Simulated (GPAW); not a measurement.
Crystal: NbRu3.

```
CELL_PARAMETERS angstrom
3.88511 0.00000 0.00000
0.00000 3.88511 0.00000
0.00000 0.00000 3.88511
ATOMIC_POSITIONS crystal
Ru 0.50000 0.00000 0.50000
Ru 0.50000 0.50000 0.00000
Ru 0.00000 0.50000 0.50000
Nb 0.00000 0.00000 0.00000
```

The cell comes from a database or a generator and needn't be the stable form of this composition.

```yaml
Program: GPAW 26.7.0
Task: relaxation of cell and atoms
Functional: PBEsol
Dispersion: D3(BJ)
Potentials_or_basis: PAW data sets generated in the run's folder for this functional
Cutoff: 600 eV
Basis: pw
k_mesh: 7 × 7 × 7
Occupations: fermi-dirac, width 0.05 eV
Spin: no spin polarisation
```

At the start: pressure -15.1 GPa; volume 14.66 Å³/atom.

Problem. How do energy, volume and symmetry change on relaxing?

Solution. Over 4 steps the energy falls by 37.6 meV/atom and the volume is 13.88 Å³/atom (-5.3 %); space group Pm-3m (No. 221, to 0.05 Å).

Step by step:
```csv
step,energy change (eV),largest force (eV/Å),pressure (GPa),volume (Å³)
1,0.0000,0.0000,-15.09,58.64
2,-0.0701,0.0000,-11.38,57.78
3,-0.1496,0.0000,0.90,55.36
4,-0.1502,0.0000,-0.04,55.53
```

Final structure:
```
CELL_PARAMETERS angstrom
3.81511 0.00000 0.00000
0.00000 3.81511 0.00000
0.00000 0.00000 3.81511
ATOMIC_POSITIONS crystal
Ru 0.50000 0.00000 0.50000
Ru 0.50000 0.50000 0.00000
Ru 0.00000 0.50000 0.50000
Nb 0.00000 0.00000 0.00000
```

Caveat: the real-space grid changes only in steps as the cell moves; pairwise dispersion overbinds metals, which lowers pressure and volume.

Timing: the PBEsol+D3(BJ) cell relaxation behind this (4 atoms in its input) took 2.1 min on one thread of Intel Xeon Platinum 8488C (Sapphire Rapids). The host was shared, so the time is rough.
